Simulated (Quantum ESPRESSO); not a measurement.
TbTl under changes of volume

One of the cells (26.579 Å³/atom); the others are scaled copies at fixed shape and fractional positions:

```
Tl Tb
1.0
     3.76000    0.00000    0.00000
     0.00000    3.76000    0.00000
     0.00000    0.00000    3.76000
Tl Tb
1 1
Direct
  0.50000 0.50000 0.50000
  0.00000 0.00000 0.00000
```

```yaml
Program: Quantum ESPRESSO 7.5
Functional: PBE
Potentials_or_basis: SSSP 1.3 efficiency PBE
Cutoff: 748 eV
Density_cutoff: 5987 eV
k_mesh: 7 × 7 × 7
Occupations: fermi-dirac, width 0.05 eV
Spin: collinear spin, ferromagnetic start
Starting_moments: "[0.0, 6.0] μB"
```

```csv
volume (Å³/atom),energy over the lowest point (meV/atom),pressure (GPa)
24.984,67.74,7.6
25.516,44.82,6.0
26.047,?,?
26.579,14.09,3.1
27.110,5.21,2.0
27.642,0.00,0.9
```

Problem. What does the run at 26.047 Å³/atom give?

Solution. Energy over the lowest point 27.12 meV/atom; pressure 4.4 GPa.

Worked out: A Birch-Murnaghan fit of order 3 (a polynomial in V^(-2/3)) to the other rows has its minimum at 28.24 Å³/atom, just outside them, with B0 = V·E''(V) = 46 GPa and B' = 5.0. It gives 27.15 meV/atom at 26.047 Å³/atom, against the run's 27.12, and -dE/dV = 4.6 GPa, against 4.4.

Energies are extrapolated to zero smearing.

Caveats: the magnetic or orbital state may not be the lowest; without U or exact exchange the f levels are misplaced, which can close gaps and shift moments and volumes.

Timing: 6 timed runs behind this (PBE single point; inputs of 2 atoms) took 2.7 to 3.2 min of wall time each (median 3 min), on one thread of Arm Neoverse V1. Launch command: `OMP_NUM_THREADS=1 pw.x -in pw.in > pw.out`. The hosts were shared with other jobs, which can slow a run.
